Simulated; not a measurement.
# Energy and pressure of GaNi against volume, without spin

All numbers below come from DFT PBE, scalar-relativistic, plane waves, PAW.

```
Ga Ni
1.0
     2.94260    0.00000    0.00000
     0.00000    2.94260    0.00000
     0.00000    0.00000    2.94260
Ga Ni
1 1
Direct
  0.00000 0.00000 0.00000
  0.50000 0.50000 0.50000
```

```json
{
  "plane-wave cutoff": "420 eV",
  "Γ-centred k-mesh": "14×14×14",
  "occupation rule": "Gaussian smearing, 0.1 eV",
  "spin treatment": "unpolarised"
}
```

The cell is scaled evenly at fixed fractional positions, V₀ being the volume of the cell shown; start: no spin polarisation. Energies are extrapolated to zero smearing. A spin-polarised state can lie lower, at larger volumes above all.

```
 V/V₀  E above lowest (meV/atom) P (GPa)
1.000                        0.0     -3.6
1.057                       31.6    -10.0
1.132                          ?        ?
1.226                      237.8    -18.9
```

(1) Fill in the withheld rows.

Answers

(1) The withheld rows:

```tsv
V/V₀	E above lowest (meV/atom)	P (GPa)
1.132	108.5	-15.2
```

Cost: 4 runs of about 0.23 core-minutes in all, on Intel Xeon Platinum 8375C (Ice Lake) (shared hosts).